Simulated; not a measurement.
The system is CrB2.

```
Cr B
1.0
     2.97000    0.00000    0.00000
    -1.48500    2.57210    0.00000
     0.00000    0.00000    3.07000
Cr B
1 2
Direct
  0.00000 0.00000 0.00000
  0.66667 0.33333 0.50000
  0.33333 0.66667 0.50000
```

* Program: an electronic-structure code
* Task: relaxation of cell and atoms
* Functional: PBEsol
* Potentials or basis: built-in PAW
* Cutoff: 420 eV (not typed: the program's choice for these potentials)
* k mesh: 10 × 10 × 9
* Occupations: fermi-dirac, width 0.05 eV
* Spin: collinear spin, ferromagnetic start
* Starting moments: [3.0, 0.0, 0.0] μB

At the start: volume 7.82 Å³/atom.

Where does the relaxation end?

It ends after 10 steps and the volume is 7.36 Å³/atom (-5.9 %); space group P6/mmm (No. 191, to 0.05 Å); moment 0.53 μB per cell.

Step by step:
```
step  energy change (eV)  largest force (eV/Å)  volume (Å³)
   1              0.0000                0.0000        23.45
   2             -0.0395                0.0000        22.81
   3             -0.0539                0.0000        22.20
   4             -0.0560                0.0000        22.05
   5             -0.0574                0.0000        22.05
   6             -0.0575                0.0000        22.09
   7             -0.0576                0.0000        22.09
   8             -0.0562                0.0000        22.09
   9             -0.0562                0.0000        22.08
  10             -0.0562                0.0000        22.08
```

Final structure:
```cif
data_structure
_symmetry_space_group_name_H-M 'P 1'
_symmetry_Int_Tables_number 1
_cell_length_a 2.9631
_cell_length_b 2.9631
_cell_length_c 2.9035
_cell_angle_alpha 90.000
_cell_angle_beta 90.000
_cell_angle_gamma 120.000
_cell_volume 22.08
loop_
_atom_site_label
_atom_site_type_symbol
_atom_site_fract_x
_atom_site_fract_y
_atom_site_fract_z
_atom_site_occupancy
Cr1 Cr 0.00000 0.00000 0.00000 1
B1 B 0.66667 0.33333 0.50000 1
B2 B 0.33333 0.66667 0.50000 1
```

Caveat: the plane-wave basis is chosen anew once the cell has moved, so the energies of steps on either side of that aren't comparable; a cell with one magnetic atom can't hold antiferromagnetic order, which such compounds often take; the PAW data sets come from PBE, with cores solved anew for the run's functional, which leaves a small shift of forces and pressure.

The PBEsol cell relaxation behind this (3 atoms in its input) needed 27 s of wall time on 2 threads of Arm Neoverse V1, with a peak memory of 0.33 GiB. Launch command: `dft run input.yaml --threads 2 --pin off --max-ram 5632MiB --backend cpu --events-out ev --progress --plain --runs-dir out`. The host was shared, and the program was a development build.
